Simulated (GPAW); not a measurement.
Lu:

```xyz
2
Lattice="3.5031 0.0000 0.0000 -1.7515 3.0338 0.0000 0.0000 0.0000 5.5509" Properties=species:S:1:pos:R:3 pbc="T T T"
Lu    1.7516    1.0113    4.1632
Lu    0.0000    2.0225    1.3877
```

| Quantity | Value |
| --- | --- |
| Program | GPAW 26.7.0 |
| Task | relaxation of cell and atoms |
| Functional | PBE |
| Dispersion | D3(BJ) |
| Potentials or basis | GPAW PAW data sets (gpaw-data 1.2.1) |
| Cutoff | 800 eV |
| Basis | pw |
| k mesh | 5 × 5 × 3 |
| Occupations | fermi-dirac, width 0.05 eV |
| Spin | no spin polarisation |

At the start: pressure -2.1 GPa; volume 29.50 Å³/atom.

Q: Where does the relaxation end?

A: Over 6 steps the energy falls by 17.4 meV/atom and the volume is 28.02 Å³/atom (-5.0 %); space group P6_3/mmc (No. 194, to 0.05 Å).

Step by step:
```csv
step,energy change (eV),largest force (eV/Å),pressure (GPa),volume (Å³)
1,0.0000,0.0000,-2.14,58.99
2,-0.0071,0.0012,-1.83,58.50
3,-0.0288,0.0016,0.92,55.04
4,-0.0311,0.0010,0.24,55.76
5,-0.0322,0.0007,0.14,55.87
6,-0.0348,0.0004,-0.04,56.04
```

Final structure:
```
CELL_PARAMETERS angstrom
3.48291 0.00000 0.00000
-1.74146 3.01629 0.00000
0.00000 0.00000 5.33423
ATOMIC_POSITIONS crystal
Lu 0.66667 0.33333 0.74999
Lu 0.33333 0.66667 0.25001
```

Caveat: the k mesh is coarse (spacing up to 0.41 Å⁻¹), so the values aren't converged; one-centre terms of the f shell are cut off; the real-space grid changes only in steps as the cell moves; pairwise dispersion overbinds metals, which lowers pressure and volume.

Timing: the PBE+D3(BJ) cell relaxation behind this (2 atoms in its input) took 63 s on one thread of AMD EPYC 9R45 (Zen 5). The host was shared with other jobs.
